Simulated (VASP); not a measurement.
# ZrB₂: X-ray absorption at a core edge

ZrB₂, P6/mmm (no. 191), 24 atoms in the cell. LDA, X-ray absorption, initial state without a core hole; PAW potentials B_GW, Zr_sv_GW (LDA set).

Element with the hole: B; Shell: 1s; Excited electron: none; Cell repeated: 2 × 2 × 2.

## Input

INCAR:
```
SYSTEM = ZrB2
GGA      = CA             ! functional
PREC     = Normal         ! precision mode
ENCUT    = 350            ! plane-wave cutoff, eV
EDIFF    = 1E-5           ! SCF threshold, eV
LREAL    = Auto         
LASPH    = .TRUE.         ! aspherical terms in the spheres
ALGO     = Normal         ! electronic algorithm
NELM     = 120            ! most SCF steps
LWAVE    = .FALSE.        ! write WAVECAR
LCHARG   = .FALSE.        ! write CHGCAR
ISMEAR   = 0              ! smearing method
SIGMA    = 0.1            ! smearing width, eV
ICORELEVEL= 1            
CLNT     = 1            
CLN      = 1            
CLL      = 0            
CLZ      = 1            
CH_LSPEC = .TRUE.       
CH_SIGMA = 0.3          
CH_NEDOS = 2000         
CH_AMPLIFICATION= 240.0        
NBANDS   = 195            ! bands
```

KPOINTS:
```
k-points
0
Gamma
  3 3 2
```

POSCAR:
```
ZrB2
1.0
    6.3400000000      0.0000000000      0.0000000000
   -3.1700000000      5.4906010600      0.0000000000
    0.0000000000      0.0000000000      7.0660000000
B B Zr
1 15 8
Direct
    0.3333333334      0.1666666666      0.2500000000
    0.3333333334      0.1666666666      0.7500000000
    0.3333333334      0.6666666666      0.2500000000
    0.3333333334      0.6666666666      0.7500000000
    0.8333333333      0.1666666666      0.2500000000
    0.8333333333      0.1666666666      0.7500000000
    0.8333333333      0.6666666666      0.2500000000
    0.8333333333      0.6666666666      0.7500000000
    0.1666666666      0.3333333334      0.2500000000
    0.1666666666      0.3333333334      0.7500000000
    0.1666666666      0.8333333334      0.2500000000
    0.1666666666      0.8333333334      0.7500000000
    0.6666666666      0.3333333334      0.2500000000
    0.6666666666      0.3333333334      0.7500000000
    0.6666666666      0.8333333334      0.2500000000
    0.6666666666      0.8333333334      0.7500000000
    0.0000000000      0.0000000000      0.0000000000
    0.0000000000      0.0000000000      0.5000000000
    0.0000000000      0.5000000000      0.0000000000
    0.0000000000      0.5000000000      0.5000000000
    0.5000000000      0.0000000000      0.0000000000
    0.5000000000      0.0000000000      0.5000000000
    0.5000000000      0.5000000000      0.0000000000
    0.5000000000      0.5000000000      0.5000000000
```

Commands:
```
cat potpaw_LDA.64/B_GW/POTCAR potpaw_LDA.64/B_GW/POTCAR potpaw_LDA.64/Zr_sv_GW/POTCAR > POTCAR
mpirun -np 4 vasp_std > vasp.out
```

## Result

- Onset on the program's own scale (eV): 191.4
- Main peak above the onset (eV): 10.7

Peaks of the broadened spectrum:

| Above the onset (eV) | Height relative to the largest peak |
|---|---|
| 1.4 | 0.27 |
| 3.2 | 0.31 |
| 6.0 | 0.54 |
| 7.8 | 0.67 |
| 10.7 | 1.00 |
| 13.9 | 0.77 |
| 14.9 | 0.79 |
| 18.7 | 0.24 |

Spectrum, largest value 1:

| Energy from the onset (eV) | Intensity |
|---|---|
| -3 | 0.00 |
| -2 | 0.02 |
| -1 | 0.07 |
| 0 | 0.13 |
| 1 | 0.26 |
| 2 | 0.26 |
| 3 | 0.31 |
| 4 | 0.30 |
| 5 | 0.46 |
| 6 | 0.54 |
| 7 | 0.58 |
| 8 | 0.66 |
| 9 | 0.53 |
| 10 | 0.81 |
| 11 | 0.94 |
| 12 | 0.50 |
| 13 | 0.66 |
| 14 | 0.77 |
| 15 | 0.79 |
| 16 | 0.52 |
| 17 | 0.27 |
| 18 | 0.21 |
| 19 | 0.23 |
| 20 | 0.20 |

The onset is where the spectrum, broadened by 0.6 eV, first reaches half the height of its first peak; its absolute energy rests on the level of a frozen core, so only differences between like runs count.

VASP 6.6.1 took 106 s on 4 cores (Intel Xeon Platinum 8259CL @ 2.50GHz (Skylake/Cascade Lake)), a shared host.
